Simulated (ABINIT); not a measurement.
# SnS (Fm-3m) in ABINIT: settings compared

Aim: see how the results for SnS move with the level of theory and the settings. Levels: LDA, PBEsol, r2SCAN, TB-mBJ. Tasks: band structure.

All numbers are computed with ABINIT 10.8.3 (patched build); they aren't measurements. Logs are shortened: lines on timing, memory, paths and dates and some standing lists are left out, and cuts for length are marked. The log counts tension as positive stress, the text compression.

## (1) Starting point

The structure is cubic, space group Fm-3m (No. 225). Conventional cell: a = 5.800 Å, b = 5.800 Å, c = 5.800 Å, α = 90.00°, β = 90.00°, γ = 90.00°. Sn (site symmetry m-3m) has 6 S at 2.90 Å as nearest neighbours. S (site symmetry m-3m) is surrounded by 6 Sn at 2.90 Å.

Measurements of this composition are mostly on another form, of space group No. 62.

## (2) Band structure, LDA

File run.abi:

```
# Datasets: ground state, then fixed potential
ndtset 2

# Pseudopotentials
pp_dirpath "./"
pseudos "Sn.LDA_PW-JTH.xml, S.LDA_PW-JTH.xml"

# Structure
acell 3*1.0 Angstrom
rprim
     0.0000000000     2.9000000000     2.9000000000
     2.9000000000     0.0000000000     2.9000000000
     2.9000000000     2.9000000000     0.0000000000
ntypat 2
znucl 50 16
natom 2
typat 1 2
xred
     0.5000000000     0.5000000000     0.5000000000
     0.0000000000     0.0000000000     0.0000000000

# Plane-wave basis
ecut 22.0
pawecutdg 44.0

# Exchange and correlation
ixc 7

# Bands and occupations
occopt 3
tsmear 0.00183747

# SCF cycle
nstep 100

# Output
iomode 3
prtwf 0
prteig 0
prtebands 0
prtden1 1

# Dataset 1
kptopt1 1
ngkpt1 8 8 8
nshiftk1 1
shiftk1 0.0 0.0 0.0
nband1 14
tolvrs1 1.0e-9

# Dataset 2: bands along G-X-W-K-G-L-U-W-L-K
iscf2 -2
getden2 1
nband2 20
nbdbuf2 4
tolwfr2 1.0e-11
kptopt2 -9
ndivsm2 6
prteig2 1
prtvol2 -3
kptbounds2
     0.0000000000     0.0000000000     0.0000000000
     0.5000000000     0.0000000000     0.5000000000
     0.5000000000     0.2500000000     0.7500000000
     0.3750000000     0.3750000000     0.7500000000
     0.0000000000     0.0000000000     0.0000000000
     0.5000000000     0.5000000000     0.5000000000
     0.6250000000     0.2500000000     0.6250000000
     0.5000000000     0.2500000000     0.7500000000
     0.5000000000     0.5000000000     0.5000000000
     0.3750000000     0.3750000000     0.7500000000
```

Potentials or basis: JTH PAW LDA v2.0.

Started as:

```
> abinit run.abi > log 2>&1
```

run.abo:

```text
.Version 10.8.3 of ABINIT
 DATASET    1 : space group Fm -3 m (#225); Bravais cF (face-center cubic)
================================================================================
 Values of the parameters that define the memory need for DATASET  1.
     intxc =       0    ionmov =       0      iscf =      17    lmnmax =      18
     lnmax =       6     mgfft =      36  mpssoang =       3    mqgrid =    3001
     natom =       2  nloc_mem =       2    nspden =       1   nspinor =       1
    nsppol =       1      nsym =      48    n1xccc =       1    ntypat =       2
    occopt =       3   xclevel =       1
       mpw =        1634          nfft =       46656          nkpt =          29
 PAW method is used; the additional fine FFT grid is defined by:
   mgfftf=        48    nfftf =    110592
================================================================================
================================================================================

 DATASET    2 : space group Fm -3 m (#225); Bravais cF (face-center cubic)
================================================================================
 Values of the parameters that define the memory need for DATASET  2.
     intxc =       0    ionmov =       0      iscf =      -2    lmnmax =      18
     lnmax =       6     mgfft =      36  mpssoang =       3    mqgrid =    3001
     natom =       2  nloc_mem =       2    nspden =       1   nspinor =       1
    nsppol =       1      nsym =      48    n1xccc =       1    ntypat =       2
    occopt =       3   xclevel =       1
       mpw =        1642          nfft =       46656          nkpt =         103
 PAW method is used; the additional fine FFT grid is defined by:
   mgfftf=        48    nfftf =    110592
================================================================================
================================================================================

--------------------------------------------------------------------------------
------------- Echo of variables that govern the present computation ------------
--------------------------------------------------------------------------------
 -outvars: echo values of preprocessed input variables --------
            acell      1.8897261259E+00  1.8897261259E+00  1.8897261259E+00 Bohr
              amu      1.18710000E+02  3.20660000E+01
             ecut      2.20000000E+01 Hartree
           getden1          0
           getden2          1
             iscf1         17
             iscf2         -2
              ixc           7
           jdtset        1    2
           kptopt1          1
           kptopt2         -9
         kptrlatt        8    0    0      0    8    0      0    0    8
          kptrlen1     6.20014505E+01
          kptrlen2     3.00000000E+01
            natom           2
            nband1         14
            nband2         20
           nbdbuf1          0
           nbdbuf2          4
           ndtset           2
           ndivsm1          0
           ndivsm2          6
            ngfft          36      36      36
          ngfftdg          48      48      48
             nkpt1         29
             nkpt2        103
            nstep         100
             nsym          48
           ntypat           2
           occopt           3
        pawecutdg      4.40000000E+01 Hartree
        prtebands           0
           prteig1          0
           prteig2          1
           prtvol1          0
           prtvol2         -3
            prtwf           0
            rprim      0.0000000000E+00  2.9000000000E+00  2.9000000000E+00
                       2.9000000000E+00  0.0000000000E+00  2.9000000000E+00
                       2.9000000000E+00  2.9000000000E+00  0.0000000000E+00
           shiftk1     0.00000000E+00  0.00000000E+00  0.00000000E+00
           shiftk2     5.00000000E-01  5.00000000E-01  5.00000000E-01
          spgroup         225
           tolvrs1     1.00000000E-09
           tolvrs2     0.00000000E+00
           tolwfr1     0.00000000E+00
[... 247 lines left out ...]

 getcut: wavevector=  0.0000  0.0000  0.0000  ngfft=  48  48  48
         ecut(hartree)=     44.000   => boxcut(ratio)=   2.07414
--------------------------------------------------------------------------------

================================================================================
 Non-SCF case, kpt    1 (  0.00000  0.00000  0.00000), residuals and eigenvalues=
  6.32E-12  9.71E-12  3.47E-12  6.03E-12  9.89E-12  7.75E-12  7.33E-12  6.80E-12
  6.55E-12  4.76E-12  8.32E-12  5.82E-12  3.48E-12  7.37E-12  9.51E-12  8.09E-12
  3.60E-12  4.47E-11  4.71E-12  3.09E-11
 -5.7505E-01 -5.7505E-01 -5.7505E-01 -5.7486E-01 -5.7486E-01 -2.9832E-01
  3.3153E-02  1.2092E-01  1.2092E-01  1.2092E-01  3.8746E-01  3.8746E-01
  3.8746E-01  4.3239E-01  4.3239E-01  4.3239E-01  5.1470E-01  5.1470E-01
  5.2996E-01  5.9009E-01
 Non-SCF case, kpt    2 (  0.02941  0.00000  0.02941), residuals and eigenvalues=
  7.88E-12  3.83E-12  2.73E-12  6.01E-12  5.22E-12  5.46E-12  5.35E-12  4.17E-12
  7.63E-12  7.27E-12  7.31E-12  7.76E-12  4.90E-12  7.24E-12  9.91E-12  8.21E-12
[... 799 lines left out ...]
  4.13E-12  2.68E-12  8.61E-12  1.59E-12  7.60E-12  1.52E-12  3.20E-12  7.80E-12
  3.46E-08  1.93E-07  1.73E-06  9.84E-06
 -5.7589E-01 -5.7498E-01 -5.7475E-01 -5.7436E-01 -5.7420E-01 -2.4418E-01
 -5.4989E-02  2.0362E-02  9.0548E-02  1.2584E-01  3.1967E-01  3.3921E-01
  3.8869E-01  4.2913E-01  5.7385E-01  5.8751E-01  6.7088E-01  6.8428E-01
  7.1956E-01  7.5337E-01
 Non-SCF case, kpt  103 (  0.37500  0.37500  0.75000), residuals and eigenvalues=
  6.87E-12  7.74E-12  6.21E-12  9.84E-12  3.03E-12  6.11E-12  2.69E-12  6.06E-12
  6.45E-12  6.07E-12  9.91E-12  6.84E-12  4.92E-12  6.22E-12  8.84E-12  5.30E-12
  1.14E-08  2.67E-08  2.17E-06  2.01E-06
 -5.7596E-01 -5.7505E-01 -5.7470E-01 -5.7431E-01 -5.7418E-01 -2.4346E-01
 -4.9554E-02  1.5010E-02  8.6838E-02  1.1856E-01  3.2621E-01  3.4837E-01
  3.9375E-01  4.1896E-01  5.8199E-01  5.9823E-01  6.7334E-01  6.7550E-01
  7.2918E-01  7.4055E-01

--- !ResultsGS
iteration_state: {dtset: 2, }
comment   : Summary of ground state results
lattice_vectors:
- [  0.0000000,   5.4802058,   5.4802058, ]
- [  5.4802058,   0.0000000,   5.4802058, ]
- [  5.4802058,   5.4802058,   0.0000000, ]
lattice_lengths: [   7.75018,    7.75018,    7.75018, ]
lattice_angles: [ 60.000,  60.000,  60.000, ] # degrees, (23, 13, 12)
lattice_volume:   3.2917026E+02
convergence: {deltae:  0.000E+00, res2:  0.000E+00, residm:  9.990E-12, diffor:  0.000E+00, }
etotal    :  -8.02680710E+01
entropy   :   0.00000000E+00
fermie    :   2.21768895E-01
cartesian_stress_tensor: null
pressure_GPa: null
xred      :
- [  5.0000E-01,   5.0000E-01,   5.0000E-01, Sn]
- [  0.0000E+00,   0.0000E+00,   0.0000E+00,  S]
cartesian_forces: null
force_length_stats: {min: null, max: null, mean: null, }
...

 Integrated electronic density in atomic spheres:
 ------------------------------------------------
 Atom  Sphere_radius  Integrated_density
    1        2.51086         11.78031914
    2        1.90380          3.54036646

================================================================================

 ----iterations are completed or convergence reached----

 Mean square residual over all n,k,spin=   59.454E-13; max=  99.895E-13
 reduced coordinates (array xred) for    2 atoms
       0.500000000000      0.500000000000      0.500000000000
       0.000000000000      0.000000000000      0.000000000000

 cartesian coordinates (angstrom) at end:
    1      2.90000000000000     2.90000000000000     2.90000000000000
    2      0.00000000000000     0.00000000000000     0.00000000000000
 length scales=  1.889726125908  1.889726125908  1.889726125908 bohr
              =  1.000000000000  1.000000000000  1.000000000000 angstroms
 Eigenvalues (hartree) for nkpt= 103  k points:
 kpt#   1, nband= 20, wtk=  1.00000, kpt=  0.0000  0.0000  0.0000 (reduced coord)
  -0.57505   -0.57505   -0.57505   -0.57486   -0.57486   -0.29832    0.03315    0.12092
   0.12092    0.12092    0.38746    0.38746    0.38746    0.43239    0.43239    0.43239
   0.51470    0.51470    0.52996    0.59009
 kpt#   2, nband= 20, wtk=  1.00000, kpt=  0.0294  0.0000  0.0294 (reduced coord)
  -0.57505   -0.57504   -0.57504   -0.57487   -0.57486   -0.29797    0.03084    0.12040
   0.12040    0.12404    0.37984    0.38598    0.38598    0.42971    0.43578    0.43578
   0.51511    0.52107    0.53371    0.59296
 kpt#   3, nband= 20, wtk=  1.00000, kpt=  0.0588  0.0000  0.0588 (reduced coord)
  -0.57506   -0.57501   -0.57501   -0.57489   -0.57485   -0.29690    0.02478    0.11887
   0.11887    0.13241    0.36115    0.38267    0.38267    0.42267    0.44475    0.44475
   0.51632    0.53508    0.54397    0.60256
 kpt#   4, nband= 20, wtk=  1.00000, kpt=  0.0882  0.0000  0.0882 (reduced coord)
  -0.57507   -0.57497   -0.57497   -0.57493   -0.57483   -0.29515    0.01669    0.11640
   0.11640    0.14401    0.33773    0.37927    0.37927    0.41319    0.45748    0.45748
   0.51835    0.54886    0.55882    0.62068
 kpt#   5, nband= 20, wtk=  1.00000, kpt=  0.1176  0.0000  0.1176 (reduced coord)
[... 381 lines left out ...]
   0.09992    0.14371    0.29824    0.31846    0.37313    0.45417    0.56153    0.56529
   0.66254    0.69475    0.70715    0.77428
 kpt# 101, nband= 20, wtk=  1.00000, kpt=  0.4000  0.4000  0.7000 (reduced coord)
  -0.57581   -0.57491   -0.57481   -0.57441   -0.57422   -0.24547   -0.06133    0.02953
   0.09494    0.13420    0.31024    0.32915    0.38176    0.44112    0.56830    0.57424
   0.66879    0.69178    0.70954    0.76649
 kpt# 102, nband= 20, wtk=  1.00000, kpt=  0.3875  0.3875  0.7250 (reduced coord)
  -0.57589   -0.57498   -0.57475   -0.57436   -0.57420   -0.24418   -0.05499    0.02036
   0.09055    0.12584    0.31967    0.33921    0.38869    0.42913    0.57385    0.58751
   0.67088    0.68428    0.71956    0.75337
 kpt# 103, nband= 20, wtk=  1.00000, kpt=  0.3750  0.3750  0.7500 (reduced coord)
  -0.57596   -0.57505   -0.57470   -0.57431   -0.57418   -0.24346   -0.04955    0.01501
   0.08684    0.11856    0.32621    0.34837    0.39375    0.41896    0.58199    0.59823
   0.67334    0.67550    0.72918    0.74055

== END DATASET(S) ==============================================================
================================================================================

 -outvars: echo values of variables after computation  --------
            acell      1.8897261259E+00  1.8897261259E+00  1.8897261259E+00 Bohr
           etotal1    -8.0268071003E+01
            fcart1    -0.0000000000E+00 -0.0000000000E+00 -0.0000000000E+00
                      -0.0000000000E+00 -0.0000000000E+00 -0.0000000000E+00
            rprim      0.0000000000E+00  2.9000000000E+00  2.9000000000E+00
                       2.9000000000E+00  0.0000000000E+00  2.9000000000E+00
                       2.9000000000E+00  2.9000000000E+00  0.0000000000E+00
           strten1     1.1347203085E-04  1.1347203085E-04  1.1347203085E-04
                       0.0000000000E+00  0.0000000000E+00  0.0000000000E+00
           xangst      2.9000000000E+00  2.9000000000E+00  2.9000000000E+00
                       0.0000000000E+00  0.0000000000E+00  0.0000000000E+00
             xred      5.0000000000E-01  5.0000000000E-01  5.0000000000E-01
                       0.0000000000E+00  0.0000000000E+00  0.0000000000E+00
 Calculation completed.
```

Wall time 93 s (1 thread of Arm Neoverse V2, shared host); peak memory 0.14 GiB.

What came out:

```yaml
Free_energy: -2184.2055 eV
Pressure: -3.3 GPa
Band_gap_along_the_path: 0.22 eV, indirect (least direct gap 0.27 eV)
Valence_electrons_inside_the_program's_atomic_spheres: Sn 11.78; S 3.54
```

Levels at the corners of the path, in eV from the valence-band top:
```csv
point,band 6,band 7,band 8,band 9,band 10,band 11,band 12,band 13,band 14,band 15
Γ,-13.97,-4.95,-2.56,-2.56,-2.56,4.69,4.69,4.69,5.92,5.92
X,-12.47,-6.00,-5.87,-3.97,-3.97,2.96,5.35,5.35,5.44,10.23
W,-12.43,-7.07,-5.07,-5.07,-1.06,1.65,4.37,4.37,7.57,7.57
K,-12.47,-7.20,-5.44,-3.49,-2.62,3.03,3.63,4.87,5.55,9.99
Γ,-13.97,-4.95,-2.56,-2.56,-2.56,4.69,4.69,4.69,5.92,5.92
L,-12.82,-8.35,-2.32,-2.32,-0.10,0.58,1.35,1.35,8.21,10.00
U,-12.47,-7.20,-5.44,-3.49,-2.62,3.03,3.63,4.87,5.55,9.99
W,-12.43,-7.07,-5.07,-5.07,-1.06,1.65,4.37,4.37,7.57,7.57
L,-12.82,-8.35,-2.32,-2.32,-0.10,0.58,1.35,1.35,8.21,10.00
K,-12.47,-7.20,-5.44,-3.49,-2.62,3.03,3.63,4.87,5.55,9.99
```

Caveat: spin-orbit coupling is left out, which moves the levels of the heavy elements.

## (3) Band structure, PBEsol

run.abi, as its differences from that of step 2:

```diff
@@ -5,3 +5,3 @@
 pp_dirpath "./"
-pseudos "Sn.LDA_PW-JTH.xml, S.LDA_PW-JTH.xml"
+pseudos "Sn.GGA_PBE-JTH.xml, S.GGA_PBE-JTH.xml"
 
@@ -24,5 +24,6 @@
 pawecutdg 44.0
+pawxcdev 0
 
 # Exchange and correlation
-ixc 7
+ixc -116133
```

Potentials or basis: JTH PAW PBE v2.0.

Started as:

```
> abinit run.abi > log 2>&1
```

Wall time 97 s (1 thread of Arm Neoverse V2, shared host); peak memory 0.15 GiB.

It converged, with:

```
Free energy                                           : -2178.2715 eV
Pressure                                              : -1.8 GPa
Band gap along the path                               : 0.22 eV, indirect (least direct gap 0.24 eV)
Valence electrons inside the program's atomic spheres : Sn 11.76; S 3.53
```

Levels at the corners of the path, in eV from the valence-band top:
```tsv
point	band 7	band 8	band 9	band 10	band 11	band 12	band 13	band 14
Γ	-4.87	-2.60	-2.60	-2.60	4.77	4.77	4.77	5.85
X	-5.92	-5.91	-4.01	-4.01	2.89	5.41	5.41	5.48
W	-7.01	-5.11	-5.11	-1.07	1.68	4.36	4.36	7.58
K	-7.15	-5.49	-3.53	-2.62	3.02	3.66	4.88	5.53
Γ	-4.87	-2.60	-2.60	-2.60	4.77	4.77	4.77	5.85
L	-8.33	-2.38	-2.38	-0.10	0.62	1.38	1.38	8.17
U	-7.15	-5.49	-3.53	-2.62	3.02	3.66	4.88	5.53
W	-7.01	-5.11	-5.11	-1.07	1.68	4.36	4.36	7.58
L	-8.33	-2.38	-2.38	-0.10	0.62	1.38	1.38	8.17
K	-7.15	-5.49	-3.53	-2.62	3.02	3.66	4.88	5.53
```

Caveat: the PAW data sets were made with another functional, which shifts forces and pressure a little; spin-orbit coupling is left out, which moves the levels of the heavy elements.

## (4) Band structure, r2SCAN

run.abi, as its differences from that of step 3:

```diff
@@ -22,8 +22,9 @@
 # Plane-wave basis
-ecut 22.0
-pawecutdg 44.0
-pawxcdev 0
+ecut 26.0
+pawecutdg 48.0
 
 # Exchange and correlation
-ixc -116133
+ixc -497498
+usekden 1
+pawxcdev 0
 
@@ -42,2 +43,3 @@
 prtden1 1
+prtkden1 1
 
@@ -49,3 +51,3 @@
 nband1 14
-tolvrs1 1.0e-9
+tolvrs1 1.0e-7
 
@@ -54,2 +56,3 @@
 getden2 1
+getkden2 1
 nband2 20
```

Started as:

```
> abinit run.abi > log 2>&1
```

Wall time 5.9 min (1 thread of Arm Neoverse V2, shared host); peak memory 0.19 GiB.

It converged, with:

```yaml
Free_energy: -1582.8382 eV
Pressure: 0.0 GPa
Band_gap_along_the_path: 0.18 eV, direct
Valence_electrons_inside_the_program's_atomic_spheres: Sn 11.75; S 3.50
```

Levels at the corners of the path, in eV from the valence-band top:
```tsv
point	band 6	band 7	band 8	band 9	band 10	band 11	band 12	band 13	band 14	band 15
Γ	-15.04	-5.10	-3.15	-3.15	-3.15	4.80	4.80	4.80	6.01	6.01
X	-13.54	-6.45	-6.28	-4.56	-4.56	3.00	5.52	5.52	5.64	10.30
W	-13.51	-7.49	-5.64	-5.64	-1.45	1.62	4.45	4.45	7.79	7.79
K	-13.55	-7.65	-6.01	-4.06	-2.97	3.06	3.62	5.00	5.70	10.22
Γ	-15.04	-5.10	-3.15	-3.15	-3.15	4.80	4.80	4.80	6.01	6.01
L	-13.90	-8.89	-2.90	-2.90	-0.09	0.45	1.25	1.25	8.55	10.19
U	-13.55	-7.65	-6.01	-4.06	-2.97	3.06	3.62	5.00	5.70	10.22
W	-13.51	-7.49	-5.64	-5.64	-1.45	1.62	4.45	4.45	7.79	7.79
L	-13.90	-8.89	-2.90	-2.90	-0.09	0.45	1.25	1.25	8.55	10.19
K	-13.55	-7.65	-6.01	-4.06	-2.97	3.06	3.62	5.00	5.70	10.22
```

Caveat: totals of a meta-GGA on PAW files have another zero than those of a GGA; the PAW data sets were made with another functional, which shifts forces and pressure a little; spin-orbit coupling is left out, which moves the levels of the heavy elements.

(Part 1 of 2 ends here.)
